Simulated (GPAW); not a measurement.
# AlP (F-43m) in GPAW: further runs

The runs below take AlP through dielectric tensor, one-shot levels on a semilocal density, hybrid scf, with PBE, r2SCAN, r2SCAN0+D3(BJ).

All numbers are computed with GPAW 26.7.0; they aren't measurements. Logs are shortened: lines on timing, memory, paths and dates and some standing lists are left out, and cuts for length are marked. The log counts tension as positive stress, the text compression.

**The experiment to reproduce.**

From a printed reference work, data compilation, for a bulk crystal of AlP at 4.2 K: band gap 2.505 eV (indirect).

From a printed reference work, textbook, for a bulk crystal of AlP: high-frequency dielectric constant 7.56.

How close the calculation comes is told below.

### Step 1. The crystal as given

The structure is cubic, space group F-43m (No. 216). The conventional cell has a = 5.451 Å, b = 5.451 Å, c = 5.451 Å, α = 90.00°, β = 90.00°, γ = 90.00°. Around P (site symmetry -43m) lie 4 Al at 2.36 Å. Around Al (site symmetry -43m) lie 4 P at 2.36 Å.

### Step 2. Dielectric tensor, PBE

run.py reads:

```python
import numpy as np
from ase.dft.bandgap import bandgap
from ase.io import read, write
from gpaw import GPAW, PW
from gpaw.response.df import DielectricFunction

atoms = read('AlP.cif')

calc = GPAW(mode=PW(450),
            xc='PBE',
            kpts={'size': (7, 7, 7), 'gamma': True},
            occupations={'name': 'fermi-dirac', 'width': 0.001},
            nbands=11,
            convergence={'density': 1e-06},
            maxiter=150,
            txt='gpaw.txt')
atoms.calc = calc
energy = atoms.get_potential_energy()
calc.write('gs.gpw')
write('result.traj', atoms)
print(f'Energy: {energy:.6f} eV')
print('Fermi level:', round(calc.get_fermi_level(), 4), 'eV')
print(f'Gap: {bandgap(calc)[0]:.4f} eV, direct: {bandgap(calc, direct=True)[0]:.4f} eV')

for size in [(15, 15, 15), (21, 21, 21)]:
    name = 'x'.join(str(n) for n in size)
    dense = calc.fixed_density(kpts={'size': size, 'gamma': True},
                               nbands=26, convergence={'bands': 20, 'eigenstates': 1e-7},
                               update_fermi_level=True, txt=f'dense-{name}.txt')
    dense.write(f'{name}.gpw', mode='all')
    df = DielectricFunction(f'{name}.gpw', frequencies=np.array([0.0]), hilbert=False, eta=0.001,
                            ecut=80, nbands=20, intraband=False, txt=f'df-{name}.txt')
    for xc in ['RPA', 'LR0.1', 'ALDA_X']:
        for direction in ['x', 'y', 'z', [0, 1, 1], [1, 0, 1], [1, 1, 0]]:
            e0, e = df.get_macroscopic_dielectric_constant(xc=xc, direction=direction)
            print(f'{name} {xc} {direction}: {e0:.4f} without, {e:.4f} with local fields')
```

AlP.cif reads:

```cif
data_AlP
_cell_length_a 3.85443906
_cell_length_b 3.85443906
_cell_length_c 3.85443906
_cell_angle_alpha 60.00000000
_cell_angle_beta 60.00000000
_cell_angle_gamma 60.00000000
_space_group_name_H-M_alt 'P1'
_space_group_name_Hall 'P 1'
_space_group_IT_number 1
loop_
_space_group_symop_operation_xyz
'x,y,z'
loop_
_atom_site_label
_atom_site_type_symbol
_atom_site_symmetry_multiplicity
_atom_site_Wyckoff_symbol
_atom_site_fract_x
_atom_site_fract_y
_atom_site_fract_z
_atom_site_occupancy
P1 P 1 a 0.7500000000 0.7500000000 0.7500000000 1
Al1 Al 1 a 0.0000000000 0.0000000000 0.0000000000 1
```

Potentials or basis: GPAW PAW data sets (gpaw-data 1.2.1), pw.

Started as:

```bash
$ OMP_NUM_THREADS=1 python run.py
```

gpaw.txt:

```text
__  _  _
 | _ |_)|_||  |
 |__||  | ||/\| - 26.7.0

Input parameters:
  mode=PW(ecut=450.00000000000006),
  convergence={'density': 1e-06},
  kpts=MonkhorstPack(size=(7, 7, 7), gamma=True),
  maxiter=150,
  nbands=11,
  occupations=Occupations(name='fermi-dirac', width=0.001),
  xc=XC(name='PBE')

Diagonalizing LCAO Hamiltonian
Converting LCAO to pw mode

                        P

       Al

Atoms  # Å, Bohr magnetons
|   | symbol |        x |        y |        z |    initial magnetic moments |
|---|--------|----------|----------|----------|-----------------------------|
| 0 |      P | 5.781659 | 3.338042 | 2.360352 | ( 0.0000,  0.0000,  0.0000) |
| 1 |     Al | 0.000000 | 0.000000 | 0.000000 | ( 0.0000,  0.0000,  0.0000) |

Unit cell  # Å
| periodic |        x |        y |        z |  lengths |    angles |
|----------|----------|----------|----------|----------|-----------|
|      yes | 3.854439 | 0.000000 | 0.000000 | 3.854439 | 60.000000 |
|      yes | 1.927220 | 3.338042 | 0.000000 | 3.854439 | 60.000000 |
|      yes | 1.927220 | 1.112681 | 3.147136 | 3.854439 | 60.000000 |

Number of symmetries: 24
Symmetry operations  # r_c * U_cc + t_c -> r_c
|    | kind |            matrix            |
|----|------|------------------------------|
|  0 |  E   |  1, 0, 0,  0, 1, 0,  0, 0, 1 |
|  1 |  σ   |  1, 0, 0,  0, 0, 1,  0, 1, 0 |
|  2 |  σ   |  1, 0,-1,  0, 1,-1,  0, 0,-1 |
|  3 |  C3  |  1, 0,-1,  0, 0,-1,  0, 1,-1 |
|  4 |  C3  |  1,-1, 0,  0,-1, 1,  0,-1, 0 |
|  5 |  σ   |  1,-1, 0,  0,-1, 0,  0,-1, 1 |
|  6 |  σ   |  0, 1, 0,  1, 0, 0,  0, 0, 1 |
|  7 |  C3  |  0, 1, 0,  0, 0, 1,  1, 0, 0 |
|  8 |  C2  |  0, 1,-1,  1, 0,-1,  0, 0,-1 |
|  9 |  S4  |  0, 1,-1,  0, 0,-1,  1, 0,-1 |
| 10 |  C3  |  0, 0, 1,  1, 0, 0,  0, 1, 0 |
| 11 |  σ   |  0, 0, 1,  0, 1, 0,  1, 0, 0 |
| 12 |  S4  |  0, 0,-1,  1, 0,-1,  0, 1,-1 |
| 13 |  C3  |  0, 0,-1,  0, 1,-1,  1, 0,-1 |
| 14 |  S4  |  0,-1, 1,  1,-1, 0,  0,-1, 0 |
| 15 |  C2  |  0,-1, 1,  0,-1, 0,  1,-1, 0 |
| 16 |  C3  |  0,-1, 0,  1,-1, 0,  0,-1, 1 |
| 17 |  S4  |  0,-1, 0,  0,-1, 1,  1,-1, 0 |
| 18 |  S4  | -1, 1, 0, -1, 0, 1, -1, 0, 0 |
| 19 |  C3  | -1, 1, 0, -1, 0, 0, -1, 0, 1 |
| 20 |  C3  | -1, 0, 1, -1, 1, 0, -1, 0, 0 |
| 21 |  S4  | -1, 0, 1, -1, 0, 0, -1, 1, 0 |
| 22 |  σ   | -1, 0, 0, -1, 1, 0, -1, 0, 1 |
| 23 |  C2  | -1, 0, 0, -1, 0, 1, -1, 1, 0 |

BZ-sampling:
  Number of BZ points: 343
  Number of IBZ points: 20

  Monkhorst-Pack size: [7, 7, 7]
  Monkhorst-Pack shift: [0, 0, 0]

K-points  # in reciprocal-cell coordinates
|     |                                coordinates |     weight |
|-----|--------------------------------------------|------------|
|   0 | (  0.00000000,   0.00000000,   0.00000000) | 0.00291545 |
|   1 | (  0.14285714,   0.14285714,   0.00000000) | 0.01749271 |
|   2 | (  0.14285714,   0.14285714,   0.14285714) | 0.02332362 |
|   3 | (  0.28571429,   0.14285714,   0.14285714) | 0.03498542 |
|   4 | (  0.28571429,   0.28571429,   0.00000000) | 0.01749271 |
|   5 | (  0.28571429,   0.28571429,   0.14285714) | 0.06997085 |
|   6 | (  0.28571429,   0.28571429,   0.28571429) | 0.02332362 |
|   7 | (  0.42857143,  -0.28571429,  -0.28571429) | 0.03498542 |
|   8 | (  0.42857143,   0.28571429,  -0.42857143) | 0.13994169 |
|   9 | (  0.42857143,   0.28571429,  -0.28571429) | 0.06997085 |
| ... |                                            |            |
|  19 | (  0.42857143,   0.42857143,   0.42857143) | 0.02332362 |

Plane wave coefficients: 893
Cutoff: 450.00000000000006 eV

Spin-components: 1 (collinear spins)
Bands:           11
Projectors:      10
Spin-degeneracy: 2
Datatype:        complex128

Parallelization:
  kpt:    1
  domain: 1
  band:   1

Density:
  Valence electrons: 8.0
  Components: 1
  Grid points: [20 20 20]
  Charge: 0.0  # |e|

Potential:
  Grid points: [20 20 20]

species:
  P:
    name:    Phosphorus
    Z:       15.0
    valence: 5
    core:    10
    charge:  0.0  # [|e|]
    compensation charges:
      type: gauss
      rc: 0.30  # [Å]
      lmax: 2
    cutoffs:
      filter: 1.69  # [Å]
      core: 1.81  # [Å]
    projectors
    | kind |    occ | energy [eV] | rcut [Å] |
    |------|--------|-------------|----------|
    |   3s |  2.000 |     -13.968 |    0.953 |
    |   3p |  3.000 |      -5.506 |    0.953 |
    |    s |        |      13.244 |    0.953 |
    |    p |        |      21.705 |    0.953 |
    |    d |        |       0.000 |    0.953 |

    Using partial waves for P as LCAO basis

  Al:
    name:    Aluminium
    Z:       13.0
    valence: 3
    core:    10
    charge:  0.0  # [|e|]
    compensation charges:
      type: gauss
      rc: 0.34  # [Å]
      lmax: 2
    cutoffs:
      filter: 1.91  # [Å]
      core: 2.36  # [Å]
    projectors
    | kind |    occ | energy [eV] | rcut [Å] |
    |------|--------|-------------|----------|
    |   3s |  2.000 |      -7.753 |    1.085 |
    |   3p |  1.000 |      -2.712 |    1.085 |
    |    s |        |      19.459 |    1.085 |
    |    p |        |      24.499 |    1.085 |
    |    d |        |       0.000 |    1.085 |

    Using partial waves for Al as LCAO basis

Reference energy: -15906.336924  # eV

eigensolver:
  PPCG
  Converge bands: occupied
  niter=2

density mixing:
  MSR1-Mixer
  Pratt-step length: 0.05
  Maximum mixing coefficient: 0.75
  Old densities: 10
  SVD Regularization: 0.005
  Good broyden scale: 1.0
  Trust region scale: 1.0
  Backstep threshold: 4.0
  History deletion threshold: 6.0
  Fourier metric: weight=20.0, sigma=0.015

occupation numbers:
  Fermi-Dirac:
    width: 0.0010  # eV

poisson solver:
  ecut: 3600.0000000000005  # eV

xc functional:
  name: PBE with 2 nearest neighbor stencil

convergence criteria:
- Maximum integral of absolute [dens]ity change: 1e-06 electrons / valence electron
- Maximum [total energy] change in last 3 cyles: 0.0005 eV / valence electron
- Maximum integral of absolute [eigenst]ate change: 4e-08 eV^2 / valence electron
maximum number of iterations: 150

SCF iterations
|iter     | |      energy | eigst |  dens |
|---------|-|-------------|-------|-------|
|iter:   1| |  -10.565365 | -0.23 |       |
|iter:   2| |  -10.518973 | -2.33 | -0.78 |
|iter:   3| |  -10.320705 | -1.76 | -0.81 |
|iter:   4| |  -10.322572 | -3.27 | -1.48 |
|iter:   5| |  -10.322932c| -4.37 | -2.04 |
|iter:   6| |  -10.322970c| -5.85 | -2.76 |
|iter:   7| |  -10.322970c| -7.44c| -3.69 |
|iter:   8| |  -10.322970c| -8.64c| -4.20 |
|iter:   9| |  -10.322970c| -9.11c| -5.17 |
|iter:  10| |  -10.322970c| -9.58c| -5.69 |
|iter:  11| |  -10.322970c|-10.55c| -6.78c|

Converged in 11 steps
Energy contributions relative to reference atoms: (reference = -15906.336924)

Energy contributions:
  Kinetic:          15.296916
  Coulomb:         -13.375629
  Zero:             -0.021808
  External:          0.000000
  Xc:              -12.222450
  Entropy:          -0.000000
  Spinorbit:         0.000000
  ----------------------------
  Free energy:     -10.322970
  Extrapolated:    -10.322970

dipole moment: (-9.054136, -5.227408, -3.696336)  # |e|*Ang

Fermi level: 5.592
Eigenvalues  # (at kpt = [0.000, 0.000, 0.000])
| band index |      eig [eV] | occ [0-2] |
|------------|---------------|-----------|
|          0 |        -7.238 |     2.000 |
|          1 |         4.298 |     2.000 |
|          2 |         4.298 |     2.000 |
|          3 |         4.298 |     2.000 |
|          4 |         7.641 |     0.000 |
|          5 |         8.862 |     0.000 |
|          6 |         8.862 |     0.000 |
|          7 |         8.862 |     0.000 |
|          8 |        13.110 |     0.000 |
|          9 |        13.110 |     0.000 |
|         10 |        14.650 |     0.000 |

Gap: 1.696 eV
Transition (v -> c):
  (s=0, k=0, n=3, [0.00, 0.00, 0.00]) -> (s=0, k=16, n=4, [0.43, 0.43, 0.00])
Direct/indirect transitions are different
Direct gap: 3.343 eV
Transition at: (s=0, k=0, n=3, [0.00, 0.00, 0.00])
# Writing to gs.gpw (mode='')
```

Wall time 3.8 min (1 thread of Intel Xeon Platinum 8259CL at 2.50GHz (Skylake/Cascade Lake), shared host); peak memory 0.76 GiB.

What came out:

- Free energy: -10.3230 eV
- Band gap on the k mesh: 1.70 eV, indirect (least direct gap 3.34 eV)
- Electronic dielectric tensor (diagonal): 7.45

Electronic dielectric tensor:
```
7.45 0.00 0.00
0.00 7.45 0.00
0.00 0.00 7.45
```

Caveat: the long-wavelength limit can be off by a per cent or two; an odd mesh through Γ misses points on the zone boundary, where band edges often lie.

### Step 3. One-shot levels on a semilocal density, r2SCAN

run.py reads:

```python
import numpy as np
from ase.dft.bandgap import bandgap
from ase.io import read, write
from ase.units import Ha
from gpaw import GPAW, PW
from gpaw.hybrids.energy import non_self_consistent_energy
from gpaw.new.pw.nschse import non_self_consistent_matrix_elements

atoms = read('AlP.cif')

calc = GPAW(mode=PW(450),
            xc='MGGA_X_R2SCAN+MGGA_C_R2SCAN',
            kpts={'size': (6, 6, 6), 'gamma': True},
            occupations={'name': 'fermi-dirac', 'width': 0.001},
            nbands=11,
            convergence={'density': 1e-06, 'bands': 9},
            maxiter=150,
            txt='gpaw.txt')
atoms.calc = calc
energy = atoms.get_potential_energy()
calc.write('gs.gpw')
write('result.traj', atoms)
print(f'Energy: {energy:.6f} eV')
print('Fermi level:', round(calc.get_fermi_level(), 4), 'eV')
print(f'Gap: {bandgap(calc)[0]:.4f} eV, direct: {bandgap(calc, direct=True)[0]:.4f} eV')

calc.write('wfs.gpw', mode='all')
eps = calc.eigenvalues()
free = calc.get_potential_energy(force_consistent=True)
semilocal_x = free + calc.get_xc_difference('MGGA_X_R2SCAN')  # without correlation
exact_x = non_self_consistent_energy(calc, 'EXX').sum()
h_x = non_self_consistent_matrix_elements(GPAW('wfs.gpw').dft, 'MGGA_X_R2SCAN')
h_exx = non_self_consistent_matrix_elements(GPAW('wfs.gpw').dft, 'EXX')
shift = np.einsum('sknn->skn', h_exx - h_x).real * Ha
np.savetxt('shift.dat', shift[..., :9].reshape((-1, 9)), fmt='%.4f')
occupied = eps < calc.get_fermi_level()
for name, a in {'r2SCAN0': 0.25, 'r2SCANh': 0.1, 'r2SCAN50': 0.5, 'r2SCAN-EpsX': 0.134}.items():
    levels = (eps + a * shift)[..., :9]
    gap = levels[~occupied[..., :9]].min() - levels[occupied[..., :9]].max()
    print(f'{name}: share {a}, energy {free + a * (exact_x - semilocal_x):.6f} eV, gap {gap:.4f} eV')
```

AlP.cif is that of step 2.

Potentials or basis: GPAW PAW data sets (gpaw-data 1.2.1), pw.

Started as:

```bash
$ OMP_NUM_THREADS=1 python run.py
```

gpaw.txt:

```text
__  _  _
 | _ |_)|_||  |
 |__||  | ||/\| - 26.7.0

Input parameters:
  mode=PW(ecut=450.00000000000006),
  convergence={'density': 1e-06, 'bands': 9},
  kpts=MonkhorstPack(size=(6, 6, 6), gamma=True),
  maxiter=150,
  nbands=11,
  occupations=Occupations(name='fermi-dirac', width=0.001),
  xc=XC(name='MGGA_X_R2SCAN+MGGA_C_R2SCAN')

Diagonalizing LCAO Hamiltonian
Converting LCAO to pw mode

                        P

       Al

Atoms  # Å, Bohr magnetons
|   | symbol |        x |        y |        z |    initial magnetic moments |
|---|--------|----------|----------|----------|-----------------------------|
| 0 |      P | 5.781659 | 3.338042 | 2.360352 | ( 0.0000,  0.0000,  0.0000) |
| 1 |     Al | 0.000000 | 0.000000 | 0.000000 | ( 0.0000,  0.0000,  0.0000) |

Unit cell  # Å
| periodic |        x |        y |        z |  lengths |    angles |
|----------|----------|----------|----------|----------|-----------|
|      yes | 3.854439 | 0.000000 | 0.000000 | 3.854439 | 60.000000 |
|      yes | 1.927220 | 3.338042 | 0.000000 | 3.854439 | 60.000000 |
|      yes | 1.927220 | 1.112681 | 3.147136 | 3.854439 | 60.000000 |

Number of symmetries: 24
Symmetry operations  # r_c * U_cc + t_c -> r_c
|    | kind |            matrix            |
|----|------|------------------------------|
|  0 |  E   |  1, 0, 0,  0, 1, 0,  0, 0, 1 |
|  1 |  σ   |  1, 0, 0,  0, 0, 1,  0, 1, 0 |
|  2 |  σ   |  1, 0,-1,  0, 1,-1,  0, 0,-1 |
|  3 |  C3  |  1, 0,-1,  0, 0,-1,  0, 1,-1 |
|  4 |  C3  |  1,-1, 0,  0,-1, 1,  0,-1, 0 |
|  5 |  σ   |  1,-1, 0,  0,-1, 0,  0,-1, 1 |
|  6 |  σ   |  0, 1, 0,  1, 0, 0,  0, 0, 1 |
[... 146 lines left out ...]
maximum number of iterations: 150

SCF iterations
|iter     | |      energy | eigst |  dens |
|---------|-|-------------|-------|-------|
|iter:   1| |  -18.176800 | +1.46 |       |
|iter:   2| |  -17.070994 | +0.43 | -0.79 |
|iter:   3| |  -16.940531 | -0.15 | -0.80 |
|iter:   4| |  -16.955458 | -1.17 | -1.43 |
|iter:   5| |  -16.956556 | -2.88 | -1.86 |
|iter:   6| |  -16.956828c| -3.96 | -2.42 |
|iter:   7| |  -16.956823c| -5.14 | -3.36 |
|iter:   8| |  -16.956823c| -6.05 | -4.23 |
|iter:   9| |  -16.956823c| -6.40 | -4.82 |
|iter:  10| |  -16.956823c| -6.63 | -5.56 |
|iter:  11| |  -16.956823c| -6.95 | -6.21c|
|iter:  12| |  -16.956823c| -7.25 | -6.76c|
|iter:  13| |  -16.956823c| -7.20 | -7.39c|
|iter:  14| |  -16.956823c| -7.12 | -7.83c|
|iter:  15| |  -16.956823c| -7.27 | -8.24c|
|iter:  16| |  -16.956823c| -7.61c| -8.39c|

Converged in 16 steps
Energy contributions relative to reference atoms: (reference = -15906.336924)

Energy contributions:
  Kinetic:           9.943442
  Coulomb:          -8.154539
  Zero:             -0.059447
  External:          0.000000
  Xc:              -18.686279
  Entropy:          -0.000000
  Spinorbit:         0.000000
  ----------------------------
  Free energy:     -16.956823
  Extrapolated:    -16.956823

dipole moment: (-9.077514, -5.240905, -3.705880)  # |e|*Ang

Fermi level: 4.676
Eigenvalues  # (at kpt = [0.000, 0.000, 0.000])
| band index |      eig [eV] | occ [0-2] |
|------------|---------------|-----------|
|          0 |        -7.895 |     2.000 |
|          1 |         4.134 |     2.000 |
|          2 |         4.134 |     2.000 |
|          3 |         4.134 |     2.000 |
|          4 |         8.180 |     0.000 |
|          5 |         9.115 |     0.000 |
|          6 |         9.116 |     0.000 |
|          7 |         9.116 |     0.000 |
|          8 |        13.443 |     0.000 |
|          9 |        13.443 |     0.000 |
|         10 |        15.365 |     0.000 |

Gap: 1.910 eV
Transition (v -> c):
  (s=0, k=0, n=3, [0.00, 0.00, 0.00]) -> (s=0, k=12, n=4, [0.50, 0.50, 0.00])
Direct/indirect transitions are different
Direct gap: 4.047 eV
Transition at: (s=0, k=0, n=3, [0.00, 0.00, 0.00])
# Writing to gs.gpw (mode='')

# Writing to wfs.gpw (mode='all')
```

stdout:

```text
Energy: -16.956823 eV
Fermi level: 4.6763 eV
Gap: 1.9101 eV, direct: 4.0468 eV
IBZ(<points: 16, symmetries: 24>)
Occupied bands: 4
DFT energy: -16.956823055386284 eV
minus DFT-XC energy: 18.686279298587028 eV
Core-core contribution:          -1040.032
Valence-core contribution:         -14.497
Valence-valence contribution:      -60.582
r2SCAN0: share 0.25, energy -16.596899 eV, gap 3.1048 eV
r2SCANh: share 0.1, energy -16.812854 eV, gap 2.3880 eV
r2SCAN50: share 0.5, energy -16.236976 eV, gap 4.2994 eV
r2SCAN-EpsX: share 0.134, energy -16.763904 eV, gap 2.5505 eV
```

Wall time 3.4 min (1 thread of Intel Xeon Platinum 8259CL at 2.50GHz (Skylake/Cascade Lake), shared host); peak memory 0.39 GiB.

Results:

| Quantity | Value |
| --- | --- |
| Free energy | -16.9568 eV |
| Band gap on the k mesh | 1.91 eV, indirect (least direct gap 4.05 eV) |

Band gaps from one-shot exact exchange on these states (eV): r2scan0 3.10, r2scanh 2.39, r2scan50 4.30, r2scan_epsx 2.55

Caveat: energy and the plain gap are those of the semilocal run; the hybrids' values are one shot on its orbitals and mesh.

(Continued in part 2 of 2.)
